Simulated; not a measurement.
Wanted: the native input for a run.

```yaml
Task: projected density of states
Functional: PBEsol
Potentials_or_basis: built-in PAW
Cutoff: "420 eV (not typed: the program's choice for these potentials)"
k_mesh: 11 × 11 × 11
Occupations: fermi-dirac, width 0.05 eV
Spin: no spin polarisation
Hubbard_terms: Mo d U = 4 eV
Hubbard_projectors: ortho-atomic (the default)
Double_counting: fll (the default)
```

Crystal: Ge2Mo.

```
Mo Ge
1.0
    -1.66010    1.66010    4.09319
     1.66010   -1.66010    4.09319
     1.66010    1.66010   -4.09319
Mo Ge
1 2
Direct
  0.00000 0.00000 0.00000
  0.33833 0.33833 0.00000
  0.66167 0.66167 0.00000
```

The cell comes from a database or a generator and needn't be the stable form of this composition.

One way to write it, as run:

input.yaml

```yaml
crystal:
  lattice:
    - [-1.6600964644, 1.6600964644, 4.0931896642]
    - [1.6600964644, -1.6600964644, 4.0931896642]
    - [1.6600964644, 1.6600964644, -4.0931896642]
  atoms:
    - { symbol: Mo, position: [0.0, 0.0, 0.0] }
    - { symbol: Ge, position: [0.33832571, 0.33832571, 0.0] }
    - { symbol: Ge, position: [0.66167429, 0.66167429, 0.0] }
hamiltonian:
  xc: pbesol
  pseudopotentials: { kind: paw }
  hubbard: { sites: [{ species: Mo, l: d, u_eff: 4.0 }] }
kpoints:
  mp_grid: { grid: [11, 11, 11] }
scf:
  occupations: { method: fermi_dirac, width: 0.05 }
  n_extra_bands: 7
output:
  forces: true
  stress: true
  eigenvalues: true
  dos: { projected: true, de: 0.05, nscf_kmesh: { grid: [17, 17, 17] } }
```

Potentials or basis: built-in PAW.

Run with:

```bash
$ dft run input.yaml --threads 2 --pin off --max-ram 5632MiB --backend cpu --events-out ev --progress --plain --runs-dir out
```

Results of the run:

```
Pressure                             : -2.9 GPa
Largest force                        : 0.184 eV/Å
Band gap on the k mesh               : none (metal or under the smearing width)
Density of states at the Fermi level : 0.17 states/eV per cell
```

Caveat: U without spin polarisation on a metal has little footing; the PAW data sets come from PBE, with cores solved anew for the run's functional, which leaves a small shift of forces and pressure; the U is typed as a test and isn't derived for this compound.

Run time: 33 s on 2 threads of Intel(R) Xeon(R) Processor @ 2.50GHz (Skylake/Cascade Lake), on a shared host, peak memory 0.71 GiB.
